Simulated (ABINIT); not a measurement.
# Ti (Im-3m) in ABINIT: settings compared

The runs below take Ti through equation of state, band structure, with PBEsol+D4, PBE.

Everything below comes from runs of ABINIT 10.8.3 (patched build). Logs are shortened: lines on timing, memory, paths and dates and some standing lists are left out, and cuts for length are marked. The log counts tension as positive stress, the text compression.

### Step 1. Starting point

Symmetry: Im-3m, No. 229, cubic system. The conventional cell has a = 3.282 Å, b = 3.282 Å, c = 3.282 Å, α = 90.00°, β = 90.00°, γ = 90.00°. Ti (site symmetry m-3m) is surrounded by 8 Ti at 2.84 Å.

This isn't the form of Ti at room conditions, which is hcp.

### Step 2. Equation of state, PBEsol+D4

run.py

```python
import json, os
import numpy as np
from ase.eos import EquationOfState
from ase.units import GPa
from ase.calculators.mixing import SumCalculator
from dftd4.ase import DFTD4
from ase.calculators.abinit import Abinit, AbinitProfile
from ase import Atoms

atoms = Atoms(['Ti'],
              cell=[[-1.641, 1.641, 1.641], [1.641, -1.641, 1.641], [1.641, 1.641, -1.641]],
              scaled_positions=[[0.0, 0.0, 0.0]],
              pbc=True)

profile = AbinitProfile(command='abinit', pp_paths=[os.path.abspath('pseudos')])
params = dict(
    pps='pawxml', xc='PBE',
    ecut=408.1708,
    pawecutdg=816.3416,
    kptopt=1,
    ngkpt=[11, 11, 11],
    nshiftk=1,
    shiftk=[0.0, 0.0, 0.0],
    ixc=-116133,
    nband=10,
    occopt=3,
    tsmear=0.05,
    nstep=100,
    tolvrs=1e-09,
    prtwf=0,
    prtden=0,
)

cell0 = atoms.cell.copy()
volumes, energies = [], []
for i, x in enumerate([0.94, 0.96, 0.98, 1.0, 1.02, 1.04, 1.06]):
    atoms.set_cell(cell0 * x ** (1 / 3), scale_atoms=True)
    atoms.calc = SumCalculator([Abinit(profile=profile, directory=f'v{i}', **params), DFTD4(method='pbesol')])
    volumes.append(atoms.get_volume() / len(atoms))
    dft, disp = atoms.calc.mixer.calcs
    energies.append((dft.get_property('free_energy', atoms) + disp.get_property('energy', atoms)) / len(atoms))
    print(f'{x:5.2f} {volumes[-1]:10.5f} A^3/atom {energies[-1]:14.6f} eV/atom', flush=True)
    json.dump(dict(volumes=volumes, energies=energies), open('results.json', 'w'))
v0, e0, b0 = EquationOfState(volumes, energies, eos='murnaghan').fit()
print(f'V0 {v0:.4f} A^3/atom  E0 {e0:.6f} eV/atom  B0 {b0 / GPa:.2f} GPa')
```

Potentials or basis: JTH PAW PBE v2.0.

Command:

```bash
> python run.py
```

The program printed:

```text
0.94   16.61551 A^3/atom   -1594.417108 eV/atom
 0.96   16.96903 A^3/atom   -1594.411375 eV/atom
 0.98   17.32255 A^3/atom   -1594.400817 eV/atom
 1.00   17.67607 A^3/atom   -1594.386126 eV/atom
 1.02   18.02959 A^3/atom   -1594.367532 eV/atom
 1.04   18.38311 A^3/atom   -1594.345610 eV/atom
 1.06   18.73664 A^3/atom   -1594.320324 eV/atom
V0 16.3987 A^3/atom  E0 -1594.418145 eV/atom  B0 116.41 GPa
```

abinit.in:

```text
ecut 408.1708 eV
ixc -116133
kptopt 1
natom 1
nband 10
ngkpt
11 11 11
nshiftk 1
nsppol 1
nstep 100
occopt 3
pawecutdg 816.3416 eV
prtden 0
prtwf 0
shiftk
0.0 0.0 0.0
tolvrs 1e-09
tsmear 0.05 eV
#Definition of the unit cell
acell
1.00000000000000 1.00000000000000 1.00000000000000 Angstrom
rprim
-1.67318464159486 1.67318464159486 1.67318464159486
1.67318464159486 -1.67318464159486 1.67318464159486
1.67318464159486 1.67318464159486 -1.67318464159486
chkprim 0 # Allow non-primitive cells
#Definition of the atom types
ntypat 1
znucl 22
#Enumerate different atomic species
typat
 1
pseudos "./pseudos/Ti.GGA_PBE-JTH.xml"
#Definition of the atoms
xcart
0.00000000000000 0.00000000000000 0.00000000000000
chkexit 1 # abinit.exit file in the running directory terminates after the current SCF
```

abinit.abo:

```text
.Version 10.8.3 of ABINIT
 Symmetries : space group Im -3 m (#229); Bravais cI (body-center cubic)
================================================================================
 Values of the parameters that define the memory need of the present run
     intxc =       0    ionmov =       0      iscf =      17    lmnmax =      18
     lnmax =       6     mgfft =      20  mpssoang =       3    mqgrid =    3001
     natom =       1  nloc_mem =       2    nspden =       1   nspinor =       1
    nsppol =       1      nsym =      48    n1xccc =       1    ntypat =       1
    occopt =       3   xclevel =       2
       mpw =         370          nfft =        8000          nkpt =          56
 PAW method is used; the additional fine FFT grid is defined by:
   mgfftf=        30    nfftf =     27000
================================================================================
================================================================================

--------------------------------------------------------------------------------
------------- Echo of variables that govern the present computation ------------
--------------------------------------------------------------------------------
 -outvars: echo values of preprocessed input variables --------
            acell      1.8897261259E+00  1.8897261259E+00  1.8897261259E+00 Bohr
              amu      4.78800000E+01
          chkexit           1
          chkprim           0
             ecut      1.50000002E+01 Hartree
                       outvar_i_n : Printing only first  50 k-points.
              ixc     -116133
                       outvar_i_n : Printing only first  50 k-points.
         kptrlatt       11    0    0      0   11    0      0    0   11
          kptrlen      6.02415378E+01
            natom           1
            nband          10
            ngfft          20      20      20
          ngfftdg          30      30      30
             nkpt          56
            nstep         100
             nsym          48
           ntypat           1
                       prtocc : prtvol=0, do not print more k-points.
           occopt           3
        pawecutdg      3.00000005E+01 Hartree
         pawxcdev           0
           prtden           0
            prtwf           0
            rprim     -1.6731846416E+00  1.6731846416E+00  1.6731846416E+00
                       1.6731846416E+00 -1.6731846416E+00  1.6731846416E+00
                       1.6731846416E+00  1.6731846416E+00 -1.6731846416E+00
          spgroup         229
           tolvrs      1.00000000E-09
           tsmear      1.83746611E-03 Hartree
            typat      1
           useylm           1
                       outvars : Printing only first  50 k-points.
            znucl       22.00000

================================================================================

 chkinp: Checking input parameters for consistency.

================================================================================
== DATASET  1 ==================================================================

--- !DatasetInfo
iteration_state: {dtset: 1, }
dimensions: {natom: 1, nkpt: 56, mband: 10, nsppol: 1, nspinor: 1, nspden: 1, mpw: 370, }
cutoff_energies: {ecut:  15.0, pawecutdg:  30.0, }
electrons: {nelect:   1.20000000E+01, charge:   0.00000000E+00, occopt:   3.00000000E+00, tsmear:   1.83746611E-03, }
meta: {optdriver: 0, ionmov: 0, optcell: 0, iscf: 17, paral_kgb: 0, }
...

 Real(R)+Recip(G) space primitive vectors, cartesian coordinates (Bohr,Bohr^-1):
 R(1)= -3.1618607  3.1618607  3.1618607  G(1)=  0.0000000  0.1581347  0.1581347
 R(2)=  3.1618607 -3.1618607  3.1618607  G(2)=  0.1581347  0.0000000  0.1581347
 R(3)=  3.1618607  3.1618607 -3.1618607  G(3)=  0.1581347  0.1581347  0.0000000
 Unit cell volume ucvol=  1.2644108E+02 bohr^3
 Angles (23,13,12)=  1.09471221E+02  1.09471221E+02  1.09471221E+02 degrees

 Coarse grid specifications (used for wave-functions):

 getcut: wavevector=  0.0000  0.0000  0.0000  ngfft=  20  20  20
         ecut(hartree)=     15.000   => boxcut(ratio)=   2.09990

[... 55 lines left out ...]
- [  3.1618607,  -3.1618607,   3.1618607, ]
- [  3.1618607,   3.1618607,  -3.1618607, ]
lattice_lengths: [   5.47650,    5.47650,    5.47650, ]
lattice_angles: [109.471, 109.471, 109.471, ] # degrees, (23, 13, 12)
lattice_volume:   1.2644108E+02
convergence: {deltae:  1.187E-11, res2:  2.528E-10, residm:  8.239E-06, diffor: null, }
etotal    :  -5.85861799E+01
entropy   :   0.00000000E+00
fermie    :   2.42569457E-01
cartesian_stress_tensor: # hartree/bohr^3
- [  3.80712851E-04,   0.00000000E+00,   0.00000000E+00, ]
- [  0.00000000E+00,   3.80712851E-04,   0.00000000E+00, ]
- [  0.00000000E+00,   0.00000000E+00,   3.80712851E-04, ]
pressure_GPa:  -1.1201E+01
xred      :
- [  0.0000E+00,   0.0000E+00,   0.0000E+00, Ti]
cartesian_forces: # hartree/bohr
- [ -0.00000000E+00,  -0.00000000E+00,  -0.00000000E+00, ]
force_length_stats: {min:   0.00000000E+00, max:   0.00000000E+00, mean:   0.00000000E+00, }
...

 Integrated electronic density in atomic spheres:
 ------------------------------------------------
 Atom  Sphere_radius  Integrated_density
    1        2.30803         10.09430826

================================================================================

 ----iterations are completed or convergence reached----

 Mean square residual over all n,k,spin=   16.111E-09; max=  82.393E-07
 reduced coordinates (array xred) for    1 atoms
       0.000000000000      0.000000000000      0.000000000000
 rms dE/dt=  0.0000E+00; max dE/dt=  0.0000E+00; dE/dt below (all hartree)
    1       0.000000000000      0.000000000000      0.000000000000

 cartesian coordinates (angstrom) at end:
    1      0.00000000000000     0.00000000000000     0.00000000000000

 cartesian forces (hartree/bohr) at end:
    1     -0.00000000000000    -0.00000000000000    -0.00000000000000
 frms,max,avg= 0.0000000E+00 0.0000000E+00   0.000E+00  0.000E+00  0.000E+00 h/b

 cartesian forces (eV/Angstrom) at end:
    1     -0.00000000000000    -0.00000000000000    -0.00000000000000
 frms,max,avg= 0.0000000E+00 0.0000000E+00   0.000E+00  0.000E+00  0.000E+00 e/A
 length scales=  1.889726125908  1.889726125908  1.889726125908 bohr
              =  1.000000000000  1.000000000000  1.000000000000 angstroms
 Fermi (or HOMO) energy (hartree) =   0.24257   Average Vxc (hartree)=  -0.39737
 Eigenvalues (hartree) for nkpt=  56  k points:
 kpt#   1, nband= 10, wtk=  0.00075, kpt=  0.0000  0.0000  0.0000 (reduced coord)
  -1.83048   -0.94990   -0.94990   -0.94990    0.03014    0.27647    0.27647    0.27647
   0.33590    0.33590
      occupation numbers for kpt#   1
   2.00000    2.00000    2.00000    2.00000    2.00000    0.00000    0.00000    0.00000
   0.00000    0.00000
 prteigrs : prtvol=0 or 1, do not print more k-points.

--- !EnergyTerms
iteration_state     : {dtset: 1, }
comment             : Components of total free energy in Hartree
kinetic             :  7.67043631904647E+00
hartree             :  1.19776349502270E+01
xc                  : -3.17952470167982E+00
Ewald energy        : -4.14352229086797E+01
psp_core            :  2.41967544239500E+00
local_psp           : -3.58633106753922E+01
PAW spherical_terms : -1.74963110388187E-01
internal            : -5.85852746844715E+01
'-kT*entropy'       : -9.04088796800104E-04
total_energy        : -5.85861787732683E+01
total_energy_eV     : -1.59421113927550E+03
...

--- !EnergyTermsDC
iteration_state     : {dtset: 1, }
comment             : '"Double-counting" decomposition of free energy'
band_energy         : -8.62963694597479E+00
Ewald energy        : -4.14352229086797E+01
psp_core            :  2.41967544239500E+00
xc_dc               : -1.15919302457336E+01
PAW spherical_terms :  6.51838847982377E-01
internal            : -5.85852758100108E+01
'-kT*entropy'       : -9.04088796800104E-04
total_energy_dc     : -5.85861798988076E+01
total_energy_dc_eV  : -1.59421116990298E+03
...

--- !EnergyTermsWithPAWCore
iteration_state     : {dtset: 1, }
comment             : 'Components of total free energy, including PAW core contributions'
Total energy        : -8.52856814154262E+02
Total energy DC     : -8.52856815279801E+02
Total energy (eV)   : -2.32074161824684E+04
Total energy DC (eV): -2.32074162130959E+04
...

 Cartesian components of stress tensor (hartree/bohr^3)
  sigma(1 1)=  3.80712851E-04  sigma(3 2)=  0.00000000E+00
  sigma(2 2)=  3.80712851E-04  sigma(3 1)=  0.00000000E+00
  sigma(3 3)=  3.80712851E-04  sigma(2 1)=  0.00000000E+00

-Cartesian components of stress tensor (GPa)         [Pressure= -1.1201E+01 GPa]
- sigma(1 1)=  1.12009588E+01  sigma(3 2)=  0.00000000E+00
- sigma(2 2)=  1.12009588E+01  sigma(3 1)=  0.00000000E+00
- sigma(3 3)=  1.12009588E+01  sigma(2 1)=  0.00000000E+00

== END DATASET(S) ==============================================================
================================================================================

 -outvars: echo values of variables after computation  --------
            acell      1.8897261259E+00  1.8897261259E+00  1.8897261259E+00 Bohr
           etotal     -5.8586179899E+01
            fcart     -0.0000000000E+00 -0.0000000000E+00 -0.0000000000E+00
            rprim     -1.6731846416E+00  1.6731846416E+00  1.6731846416E+00
                       1.6731846416E+00 -1.6731846416E+00  1.6731846416E+00
                       1.6731846416E+00  1.6731846416E+00 -1.6731846416E+00
           strten      3.8071285099E-04  3.8071285099E-04  3.8071285099E-04
                       0.0000000000E+00  0.0000000000E+00  0.0000000000E+00
 Calculation completed.
```

It took 86 s on 1 thread of Arm Neoverse N1, shared host; peak memory 0.11 GiB.

Results:

- Equilibrium volume: 16.40 Å³/atom (rough: see the caveat)
- Bulk modulus: 115 GPa (rough)

Energy against volume, from the lowest point:
```csv
volume (Å³/atom),energy (meV/atom)
16.616,0.00
16.969,5.73
17.323,16.29
17.676,30.98
18.030,49.58
18.383,71.50
18.737,96.78
```

Caveat: pressures at fixed basis lie under the slope of the energies; the minimum lies near or beyond the end of the volumes run; the log and the count of SCF iterations are those of the last ABINIT call alone; the PAW data sets were made with another functional, which shifts forces and pressure a little.

(Part 1 of 2 ends here.)
